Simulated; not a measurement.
The system is LuAs.

```
Lu As
1.0
     0.00000    2.83819    2.83819
     2.83819    0.00000    2.83819
     2.83819    2.83819    0.00000
Lu As
1 1
Direct
  0.50000 0.50000 0.50000
  0.00000 0.00000 0.00000
```

The cell is a database's computed one.

Base run:

- Program: an electronic-structure code
- Functional: LDA
- Potentials or basis: all-electron LAPW, scalar-relativistic
- Cutoff: 244 eV (chosen from the basis error)
- Basis error allowed: 0.001 eV/atom
- k mesh: 8 × 8 × 8
- Occupations: fermi-dirac, width 0.05 eV
- Spin: no spin polarisation

Its results: pressure -5.5 GPa.

After a change of settings the same cell gave: pressure 2.6 GPa. Which change was it?
A. functional from LDA to BLYP
B. functional from LDA to PBE; occupations from fermi-dirac, width 0.05 eV to gaussian, width 0.012 eV
C. functional from LDA to revPBE
D. functional from LDA to PBE

C.

revPBE binds less tightly than LDA, so the same cell stands under more pressure.

Time and hardware: 10 timed runs behind this (inputs of 2 atoms) needed 11 to 20 s of wall time each (median 11 s), on one thread of Arm Neoverse V1 or Intel Xeon Platinum 8259CL (Skylake/Cascade Lake). The hosts were shared, and the program was a development build.
